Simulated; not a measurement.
The cell is COD entry 9004224, as deposited and not checked against the literature; nothing was relaxed. The listed cell was then made from it by scaling, straining or moving an atom.

An input for BiPd: DFT, PBEsol, all-electron PAW with datasets made for the crystal, scalar-relativistic.

Command: `dft run input.yaml --threads 1 --pin off --max-ram 4096MiB --backend cpu --events-out ev --progress --plain --runs-dir out` The run took 64 s on 1 thread of Intel(R) Xeon(R) 6975P-C (Granite Rapids), with other jobs on the host, peak memory 1.8 GiB.

```yaml
crystal:
  lattice:
    - [4.2300011007, -0.042300011, -0.042300011]
    - [-2.1516334345, 3.6844384168, -0.0154828786]
    - [-0.0569, -0.0569, 5.69]
  atoms:
    - { symbol: Bi, position: [0.3333333333, 0.6666666667, 0.25] }
    - { symbol: Bi, position: [0.6666666667, 0.3333333333, 0.75] }
    - { symbol: Pd, position: [0.0, 0.0, 0.0] }
    - { symbol: Pd, position: [0.0, 0.0, 0.5] }
kpoints:
  mp_grid: { grid: [9, 9, 6] }
scf:
  occupations: { method: fermi_dirac, width: 0.03 }
hamiltonian:
  xc: pbesol
  pseudopotentials: { kind: all_electron, datasets: crystal }
output:
  forces: true
  stress: true
  eigenvalues: true
  efg: { contact_densities: true }
```

The results part of the log:

```
SCF 1 converged in 11 iterations: F = -1445585.188937 eV  dr2 = 6.39e-8
  Residual-converged pass: ⟨swp⟩=3.2  Hψ=19254  notcnv=0  max |occ|·‖R‖ = 6.7e-6 eV (tolerance 6.7e-6 eV)  dr2=6.32e-8  dr2_onsite=2.16e-8  max |Δocc| = 7.7e-10
  greatest PAW one-centre occupation: 0.986 electrons in one spin orbital (limit 2), on the Bi atom at site 1 (counted from 0), in its partial waves of l = 2
SCF converged after 11 iterations
Free energy (F): -1445585.188937 eV
Harris-Foulkes:  -1445585.188937 eV  (|F-HF|=4.70e-8)
Internal energy: -1445585.181015 eV  (E = F + TS)
E sigma→0 (E₀):  -1445585.184976 eV
Entropy (-TS):   -0.007922 eV (-1.981 meV/atom)
Past the cutoff: the bands carry plane waves up to 1.75 times it, of which those up to 1.5 times it add -0.000360 eV an atom, each by itself; the spheres take 0.000586 eV an atom off the energy for waves past 1.75 times it
By the cutoff:   a pressure is off by up to 0.009 GPa (1.2 times the spheres' own share and the shells' term, over an atom's volume, and 0.004 GPa: a bound that held against runs at twice the plane waves)
Past the cutoffs: a stress includes 0.0012 GPa for waves and charges beyond them, in addition to the slope of what the spheres take
In the spheres:  the bands' charges fall short by 1.3e-7 e at most (sound up to 1e-3), those of shells solved beside the bands by 4.6e-7 e (sound up to 5e-4)
Fermi energy:    18.401949 eV
--- Per-component energies (eV) ---
  The terms above E_closure are by the made datasets' own strengths, without shells solved beside the bands.
--- Forces (eV/Å), atoms counted from 1 ---
  atom   1  Bi    -0.12964948    -0.00532507    -0.01033708
  atom   2  Bi     0.12964948     0.00532507     0.01033708
  atom   3  Pd     0.00000000     0.00000000     0.00000000
  atom   4  Pd     0.00000000     0.00000000     0.00000000
  max |Σ_I F_I| component: 0.00e0 eV/Å
--- Stress (GPa, compression-positive) ---
        0.639382       0.724299       0.899484
        0.724299       0.578965       0.890649
        0.899484       0.890649      -0.336014
  P = ⅓ Tr σ = 0.2941 GPa (2.941 kbar)
  It holds what live shells' own plane waves past their cutoff add
--- PAW observables at the nuclei: V_zz in 10²¹ V/m², potentials from the cell's mean, atoms counted from 1 ---
  atom   1  Bi V_zz =    +9.636425   η = 0.4115   by run symmetry: allowed
            electrostatic potential = -17832.541979 V   contact ρ = 17870913.804643 e/Å³
  atom   2  Bi V_zz =    +9.636425   η = 0.4115   by run symmetry: allowed
            electrostatic potential = -17832.541979 V   contact ρ = 17870913.804643 e/Å³
  atom   3  Pd V_zz =    -5.074311   η = 0.1170   by run symmetry: allowed
            electrostatic potential = -7250.351431 V   contact ρ = 864344.399424 e/Å³
  atom   4  Pd V_zz =    -5.049264   η = 0.0583   by run symmetry: allowed
            electrostatic potential = -7250.351198 V   contact ρ = 864344.530071 e/Å³
--- Band table (eV; the first three rows and the last of 244) ---
  k-point 0: bands = ["-4.4073", "-4.4017", "-4.3642", "-4.3625", "-4.3592", "-4.3544", "-4.3531", "-4.3430", "-4.3223", "-4.3211", "5.5539", "8.2220", "12.7793", "13.6921", "13.6969", "14.1208", "14.9531", "15.0074", "15.5055", "15.5245", "16.3537", "16.3570", "18.4484", "19.2476", "19.3641", "21.3360", "21.4887", "21.5412"]
  k-point 1: bands = ["-4.4038", "-4.3989", "-4.3662", "-4.3649", "-4.3580", "-4.3526", "-4.3518", "-4.3438", "-4.3253", "-4.3236", "5.6707", "7.9079", "13.2142", "13.7880", "13.7935", "14.2509", "15.0198", "15.0727", "15.3595", "15.3763", "16.1788", "16.1854", "18.1146", "19.5295", "19.6385", "20.1882", "21.4865", "21.5529"]
  k-point 2: bands = ["-4.3946", "-4.3916", "-4.3721", "-4.3714", "-4.3550", "-4.3494", "-4.3468", "-4.3451", "-4.3324", "-4.3301", "6.0139", "7.2400", "14.0625", "14.0653", "14.1504", "14.5726", "14.9679", "14.9802", "15.2097", "15.2577", "15.8335", "15.8568", "17.5403", "18.6662", "20.1399", "20.2357", "21.2530", "21.3240"]
  k-point 243: bands = ["-4.4064", "-4.3879", "-4.3794", "-4.3643", "-4.3496", "-4.3424", "-4.3349", "-4.3271", "-4.3240", "-4.3185", "6.8912", "7.6869", "13.0015", "13.7626", "14.0621", "14.3557", "14.9000", "15.1662", "15.5052", "15.7190", "15.8590", "16.0431", "16.2940", "16.8982", "17.1614", "18.4551", "20.0426", "21.0640"]
```
